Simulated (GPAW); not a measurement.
Runs of GPAW 26.7.0 on Fe3Ge. The structure is cubic, space group Pm-3m (No. 221). Conventional cell: a = 3.661 Å, b = 3.661 Å, c = 3.661 Å, α = 90.00°, β = 90.00°, γ = 90.00°. Around Ge (site symmetry m-3m) lie 12 Fe at 2.59 Å. Fe (site symmetry 4/mmm) has 4 Ge at 2.59 Å and 8 Fe at 2.59 Å as nearest neighbours. The cell comes from a database or a generator and needn't be the stable form of this composition.

| task | level | potentials or basis | cell | optimizer | fmax | max steps | convergence | band path | gap on the mesh (eV) | pressure (GPa) | moment (μB) | relaxed volume (Å³/atom) |
| --- | --- | --- | --- | --- | --- | --- | --- | --- | --- | --- | --- | --- |
| relaxation of cell and atoms | PBEsol+D3(BJ)+ATM | PAW data sets generated in the run's folder for this functional, pw | relaxed | BFGS | 0.02 eV/Å | 60 | density=1e-05 forces=0.0001 | - | none | -0.1 | 6.19 | 11.41 |
| band structure | PBEsol | PAW data sets generated in the run's folder for this functional, pw | as given | - | - | - | - | GXMGRX,MR | - | -9.9 | 6.40 | - |
| relaxation of cell and atoms | PBEsol | PAW data sets generated in the run's folder for this functional, pw | relaxed | BFGS | 0.02 eV/Å | 60 | density=1e-05 forces=0.0001 | - | none | -0.1 | 6.24 | 11.63 |
| band structure | LDA | the program's PAW data sets (release 1.2.1) made for this functional, pw | as given | - | - | - | - | GXMGRX,MR | - | -18.0 | (b) | - |
| single point | PBEsol | PAW data sets generated in the run's folder for this functional, pw | as given | - | - | - | - | - | none | -9.9 | 6.40 | - |
| relaxation of cell and atoms | PBEsol+D4 | PAW data sets generated in the run's folder for this functional, pw | relaxed | BFGS | 0.02 eV/Å | 60 | density=1e-05 forces=0.0001 | - | none | -0.1 | (c) | (a) |
| relaxation of cell and atoms | PBEsol+D3(BJ) | PAW data sets generated in the run's folder for this functional, pw | relaxed | BFGS | 0.02 eV/Å | 60 | density=1e-05 forces=0.0001 | - | none | -0.1 | 6.17 | 11.35 |
| relaxation of cell and atoms | PBEsol+D3 | PAW data sets generated in the run's folder for this functional, pw | relaxed | BFGS | 0.02 eV/Å | 60 | density=1e-05 forces=0.0001 | - | none | -0.1 | 6.17 | 11.35 |

Alike in all rows: spin collinear, ferromagnetic start; k mesh 7 × 7 × 7; cutoff (eV) 600; smearing fermi-dirac 0.05 eV.

Fill in the values left out.

(a) 11.47; (b) 6.27; (c) 6.20.

Caveats: each step starts from the last one's moments, so a moment once lost doesn't come back (some runs); the real-space grid changes only in steps as the cell moves (some runs); pairwise dispersion overbinds metals, which lowers pressure and volume (some runs).

A k mesh can miss the band edges, and the runs leave out spin-orbit coupling on Ge.

A gap of «none» marks a metal or a gap under the smearing width.

Not every run made on this cell is shown here.

Timing: 8 timed runs behind this (inputs of 4 atoms) took 45 s to 3.8 min of wall time each (median 2.2 min), on one thread of various AMD EPYC, Arm Neoverse and Intel Xeon processors. For example: PBEsol single point, 45 s; PBEsol band structure, 1.9 min; LDA band structure, 2 min; PBEsol+D3 cell relaxation, 2.3 min; PBEsol+D4 cell relaxation, 3 min; PBEsol+D3(BJ) cell relaxation, 3.2 min. Each time covers all that its run computed. The hosts were shared with other jobs.
